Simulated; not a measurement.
Crystal: LaCoO3.

```
La Co O
1.0
     2.71067    1.56500    4.32848
    -2.71067    1.56500    4.32848
     0.00000   -3.13001    4.32848
La Co O
2 2 6
Cartesian
  0.0000 0.0000 9.7391
  0.0000 0.0000 3.2464
  0.0000 0.0000 6.4927
  0.0000 0.0000 0.0000
  1.2140 -1.0273 7.5748
  -1.4967 -0.5377 7.5748
  0.2827 1.5650 7.5748
  -1.2140 1.0273 5.4106
  1.4967 0.5377 5.4106
  -0.2827 -1.5650 5.4106
```

| Quantity | Value |
| --- | --- |
| Program | unnamed code |
| Task | single point |
| Functional | PBE |
| Potentials or basis | all-electron LAPW, scalar-relativistic |
| Cutoff | 448 eV (chosen from the basis error) |
| Basis error allowed | 0.001 eV/atom |
| k mesh | 6 × 6 × 6 |
| Occupations | fermi-dirac, width 0.05 eV |
| Spin | collinear spin, ferromagnetic start |
| Starting moments | [0.0, 0.0, 2.0, 2.0, 0.0, 0.0, 0.0, 0.0, 0.0, 0.0] μB |

On this cell: pressure 4.3 GPa; largest force 0.180 eV/Å; net moment 0.04 μB per cell; band gap on the k mesh none (metal or under the smearing width).

The same run follows on a disturbed copy (atoms moved at random, drawn with an rms of 0.05 Å):

```
La Co O
1.0
     2.71067    1.56500    4.32848
    -2.71067    1.56500    4.32848
     0.00000   -3.13001    4.32848
La Co O
2 2 6
Cartesian
  0.0046 0.0028 9.7648
  0.0230 -0.0336 3.2807
  0.0124 -0.0201 6.4741
  -0.0029 0.0187 0.0029
  1.2256 -1.0275 7.6047
  -1.5205 -0.5246 7.5771
  0.3183 1.5890 7.5616
  -1.2043 1.0462 5.4003
  1.4836 0.5184 5.3818
  -0.2602 -1.6178 5.4516
```

**Question.** What changes?

**Answer.** The energy (extrapolated to zero smearing) moves by +3.9 meV/atom; pressure 4.8 GPa; largest force 0.674 eV/Å; net moment 0.00 μB per cell; band gap on the k mesh 0.02 eV, indirect (least direct gap 0.20 eV).

Forces on the atoms (eV/Å):
```
La   0.099 -0.142 -0.093
La  -0.153  0.439 -0.221
Co  -0.002  0.456  0.496
Co   0.368 -0.522 -0.045
O   -0.423  0.057 -0.270
O    0.244  0.116 -0.129
O   -0.044 -0.280 -0.120
O    0.149 -0.162  0.134
O    0.137 -0.276  0.034
O   -0.373  0.313  0.213
```

Stress tensor (GPa, compression positive):
```
 4.82 -0.64  0.27
-0.64  5.26  0.16
 0.27  0.16  4.46
```

Caveats: the starting moments weren't kept; semilocal functionals often make such compounds metallic where correlation or magnetic order opens a gap, which also shifts bond lengths (some runs); spin-orbit coupling is left out, which moves the levels of the heavy elements (some runs).

A k mesh can miss the band edges.

Run times: of two timed runs behind this (PBE single point; inputs of 10 atoms), the shorter took 23 min of wall time and the longer 29 min, on 8 threads of Intel Xeon Platinum 8488C (Sapphire Rapids). Launch command: `dft run input.yaml --threads 8 --pin off --max-ram 24576MiB --backend cpu --events-out ev --progress --plain --runs-dir out`. The hosts were shared, and the program was a development build.
